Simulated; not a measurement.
Structure: Li2O (Pnma) from a database of computed structures, at its r2SCAN minimum. Space group Pnma (No. 62), orthorhombic; a = 5.054 Å, b = 3.090 Å, c = 5.812 Å in the conventional setting, 7.56 Å³ an atom. Li has 3 O at 1.94–2.07 Å; Li has 4 O at 1.94–1.96 Å; O has 7 Li at 1.94–2.07 Å.

```
CELL_PARAMETERS angstrom
5.05442 0.00000 0.00000
0.00000 3.08959 0.00000
0.00000 0.00000 5.81249
ATOMIC_POSITIONS crystal
Li 0.01099 0.25000 0.15902
Li 0.14101 0.25000 0.57994
Li 0.35899 0.75000 0.07994
Li 0.48901 0.75000 0.65902
Li 0.51099 0.25000 0.34098
Li 0.64101 0.25000 0.92006
Li 0.85899 0.75000 0.42006
Li 0.98901 0.75000 0.84098
O 0.24591 0.75000 0.40049
O 0.25409 0.25000 0.90049
O 0.74591 0.75000 0.09951
O 0.75409 0.25000 0.59951
```

4 runs of a PAW code on this cell differ in the functional (and in the settings that go with it). Levels are in eV from each run's valence top; v1 is the last filled band, c1 the first empty one.

Run A, mean stress +3.2 GPa (compression positive):
```
point     v2     v1    c1    c2
    Γ  -0.06   0.00  5.78  7.01
    X  -0.22  -0.22  6.72  6.72
    S  -0.63  -0.63  7.22  7.22
    Y  -0.62  -0.62  7.86  7.86
```

Run B, mean stress -0.4 GPa (compression positive):
```
point     v2     v1     c1     c2
    Γ  -0.06   0.00   8.24   9.52
    X  -0.24  -0.24   9.23   9.23
    S  -0.67  -0.67   9.74   9.74
    Y  -0.67  -0.67  10.41  10.41
```

Run C, mean stress -0.5 GPa (compression positive):
```
point     v2     v1    c1    c2
    Γ  -0.06   0.00  7.49  8.76
    X  -0.23  -0.23  8.47  8.47
    S  -0.66  -0.66  8.98  8.98
    Y  -0.66  -0.66  9.64  9.64
```

Run D, mean stress 0.0 GPa (compression positive):
```
point     v2     v1    c1    c2
    Γ  -0.07   0.00  6.58  7.88
    X  -0.23  -0.23  7.56  7.56
    S  -0.63  -0.63  8.09  8.09
    Y  -0.62  -0.62  8.75  8.75
```

**Question.** Match the runs to PBE, r2SCAN, HSE06, PBE0.

**Answer.** A is PBE, B is PBE0, C is HSE06, D is r2SCAN. In order of the gap: PBE 5.78, r2SCAN 6.58, HSE06 7.49, PBE0 8.24 eV. The stress vanishes for r2SCAN, which relaxed the cell.

No spin polarisation and no zero-point or thermal motion.

The program warns that its thresholds are loose for a hybrid's stress.

The meshes of the hybrids are coarse, so their gaps aren't converged to the digits shown.

Wall time of the runs with 12 atoms in the input: PBE relaxation, 15 s; PBE band structure, 19 s; r2SCAN single point, 26 s; r2SCAN relaxation, 39 s; PBE0 single point, 62 s; HSE06 single point, 2 min. They ran on one NVIDIA H100 GPU, with 2 threads of AMD EPYC 7R13 (Zen 3). This isn't a like-for-like benchmark. The hosts were shared, so the times are rough. The program was a development build.
